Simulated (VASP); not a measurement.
# TiS₂: an input that fails (binding between layers)

TiS₂, P-3m1 (no. 164), 3 atoms in the cell.

INCAR:
```
PREC = Accurate
ENCUT = 520
EDIFF = 1E-6
ISMEAR = 0
SIGMA = 0.02
LREAL = F
LASPH = T
GGA_COMPAT = F
ALGO = Normal
NELM = 150
ISIF = 2
LWAVE = F
LCHARG = F
GGA = PS
IVDW = 2
KPAR = 4
```

KPOINTS:
```
k-points
0
Gamma
  6 6 4
```

POSCAR:
```
TiS2
1.0
    3.4120000000      0.0000000000      0.0000000000
   -1.7060000000      2.9548786777      0.0000000000
    0.0000000000      0.0000000000      5.3950000000
Ti S
1 2
Direct
    0.0000000000      0.0000000000      0.0000000000
    0.6666666670      0.3333333330      0.7360982390
    0.3333333330      0.6666666670      0.2639017610
```

Commands:
```
cat potpaw_PBE.64/Ti_sv/POTCAR potpaw_PBE.64/S/POTCAR > POTCAR
mpirun -np 4 vasp_std > vasp.out
```

VASP stops with:
```
vdw_forces_TS: ERROR unsupported xc-functional: please    define parameter VDW_SR for this functional ---->  I REFUSE TO CONTINUE WITH THIS SICK JOB ... BYE!!! <----
```

Cause: no damping parameters for this functional.

Run time: the VASP run behind this (3 atoms in its input) lasted 4.4 s of wall time on 4 MPI ranks of Intel Xeon Platinum 8259CL (Skylake/Cascade Lake). The host was shared, so the time is rough.
